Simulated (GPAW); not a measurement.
AlIr, 2 atoms in the cell. It takes space group Pm-3m (No. 221, cubic). Conventional cell: a = 2.974 Å, b = 2.974 Å, c = 2.974 Å, α = 90.00°, β = 90.00°, γ = 90.00°. Ir (site symmetry m-3m) is surrounded by 8 Al at 2.58 Å. Around Al (site symmetry m-3m) lie 8 Ir at 2.58 Å. The cell comes from a database or a generator and needn't be the stable form of this composition.

| Property | Result |
| --- | --- |
| Program | GPAW 26.7.0 |
| Task | optical spectrum |
| Functional | PBE |
| Potentials or basis | GPAW PAW data sets (gpaw-data 1.2.1) |
| Cutoff | 500 eV |
| Basis | pw |
| k mesh | 7 × 7 × 7 |
| Occupations | fermi-dirac, width 0.05 eV |
| Spin | no spin polarisation |
| Eta | 0.1 eV |
| Response ecut | 50 eV |
| Scissors | 0 eV |
| Kernel | RPA |
| Maxiter | 150 |
| Response k mesh | 22 × 22 × 22 |
| Domega0 | 0.05 eV |
| Omega2 | 10 eV |
| Response bands | 29 |
| Directions | ["x"] |
| Intraband | yes |

Potentials or basis: GPAW PAW data sets (gpaw-data 1.2.1), pw.

The run is started by

```console
$ OMP_NUM_THREADS=1 python run.py
```

Hardware: 1 thread of Intel(R) Xeon(R) 6975P-C (Granite Rapids), with other jobs on the host.

**Question.** Estimate the wall time of this run.

**Answer.** Wall time 80 s on 1 thread of Intel(R) Xeon(R) 6975P-C (Granite Rapids), on a shared host, peak memory 0.48 GiB. Counts: scf iterations 21, plane waves 691, bands 19, k points 20.
